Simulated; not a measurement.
**Hf: course of a relaxation**

Level of theory: DFT PBEsol, scalar-relativistic, plane waves, PAW. Run with 420 eV cutoff, 16×16×16 k-mesh, Gaussian smearing of 0.10 eV, no spin polarisation.

What was changed in Ti: Ti → Hf on all its sites, cell and atoms relaxed.

Spin–orbit coupling is left out, which can shift energies with elements as heavy as these.

Command:

```bash
dft run input.yaml --threads 1 --pin off --max-ram 2560MiB --backend cpu --events-out ev --progress --plain --runs-dir out
```

Input:

```yaml
crystal:
  lattice:
    - [-1.7464481148, 1.7464481148, 1.7464481148]
    - [1.7464481148, -1.7464481148, 1.7464481148]
    - [1.7464481148, 1.7464481148, -1.7464481148]
  atoms:
    - { symbol: Hf, position: [0.0, 0.0, 0.0] }
basis:
  ecutwfc: 420
kpoints:
  mp_grid: { grid: [16, 16, 16] }
hamiltonian:
  xc: pbesol
scf:
  occupations: { method: gaussian, width: 0.1 }
output:
  forces: true
  stress: true
  eigenvalues: true
relax:
  adjacent_minimum: "off"
  f_tol: 0.01
  max_steps: 60
  cell: { stress_tol: 0.1 }
```

F is the free energy. Steps run on the plane waves of an earlier cell, but the last one, and at times one on the way, on a freshly chosen basis, so a repeated geometry can differ a little in energy.

Steps:

```csv
step,F − F(1) (eV),largest force component (eV/Å),V (Å³/atom),P (GPa)
1,0.0000,0.000,21.307,-0.21
2,0.0000,0.000,21.218,0.24
3,0.0000,0.000,21.266,0.00
4,0.0000,0.000,21.266,0.00
```

Relaxed structure:

```
CELL_PARAMETERS angstrom
-1.74533 1.74533 1.74533
1.74533 -1.74533 1.74533
1.74533 1.74533 -1.74533
ATOMIC_POSITIONS crystal
Hf 0.00000 0.00000 0.00000
```

The structure is cubic, space group Im-3m (No. 229). Conventional cell: a = 3.491 Å, b = 3.491 Å, c = 3.491 Å, α = 90.00°, β = 90.00°, γ = 90.00°. Hf (site symmetry m-3m) is surrounded by 8 Hf at 3.02 Å.

The run converged. The run took 17 s on 1 thread of Intel(R) Xeon(R) Processor @ 2.70GHz (shared host), peak memory 0.38 GiB.